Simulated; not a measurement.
Input and command of a calculation (plane waves; scalar-relativistic PAW potentials unless the input names others):

```yaml
crystal:
  lattice:
    - [0.0, 2.8081125354, 2.695788034]
    - [2.8081125354, 0.0, 2.695788034]
    - [2.8081125354, 2.8081125354, 0.0]
  atoms:
    - { symbol: In, position: [0.0, 0.0, 0.0] }
    - { symbol: P, position: [0.5, 0.5, 0.5] }
basis:
  ecutwfc: 420
kpoints:
  mp_grid: { grid: [20, 20, 20] }
hamiltonian:
  xc: pbe
scf:
  occupations: { method: gaussian, width: 0.15 }
  max_iter: 2.5
output:
  forces: true
  eigenvalues: true
  stress: true
```

```bash
dft run input.yaml --threads 1 --pin off --max-ram 2560MiB --backend cpu --events-out ev --progress --plain --runs-dir out
```

Task: What will the program do with this input?

Result: The program refuses it, because of a value of the wrong type (scf.max_iter: not typed → 2.5). Without that key it is accepted.

Abridged log:
```
Error: YAML parse error: error: line 17 column 13: invalid u64
  --> <input>:17:13
   |
15 | scf:
16 |   occupations: { method: gaussian, width: 0.15 }
17 |   max_iter: 2.5
   |             ^ invalid u64
18 | output:
19 |   forces: true
   |
```